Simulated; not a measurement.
## Two-dimensional strain map in Li₂Se

Theory: DFT r2SCAN, scalar-relativistic, plane waves, PAW. Settings: plane waves to 500 eV, k-mesh 8×8×8 (Γ-centred), Gaussian smearing 0.05 eV. No spin polarisation. Energies are free energies at this smearing, counted from the undisturbed cell; pressure is positive in compression.

The starting cell (as given, not relaxed at this level; it stands at -0.3 GPa):

```xyz
3
Lattice="0.0000 3.0025 3.0025 3.0025 0.0000 3.0025 3.0025 3.0025 0.0000" Properties=species:S:1:pos:R:3 pbc="T T T"
Li    1.5012    1.5012    1.5012
Li    4.5038    4.5038    4.5038
Se    0.0000    0.0000    0.0000
```

The cell is strained by p along both x and y and by q along z, fractional coordinates fixed. Points are written (p, q).

Energy above the undisturbed cell in meV/atom (a dash: not computed):

```
 p \ q  -0.050  -0.025  0.000  0.025  0.050
-0.050    44.5       ?   22.8   20.8   24.1
-0.025    18.7     8.8    4.4    5.3   11.2
 0.000     8.2     1.5    0.0    3.3      ?
 0.025    11.0     6.9    7.7   13.0   22.5
 0.050       ?    23.2      ?   32.6   43.3
```

Question: Fill in the withheld energies.

Answer: (-0.050, -0.025): 30.6; (0.000, 0.050): 11.2; (0.050, -0.050): 25.1; (0.050, 0.000): 25.8.

Cost: 23 of the runs behind this (r2SCAN single point; inputs of 3 atoms) took 3.4 to 8.5 s of wall time each (median 6.7 s), on one thread of Arm Neoverse N1 or Arm Neoverse V1. Launch command of the longest: `dft run input.yaml --threads 1 --pin off --max-ram 2560MiB --backend cpu --events-out ev --progress --plain --runs-dir out`. The hosts were shared with other jobs. The program was a development build.
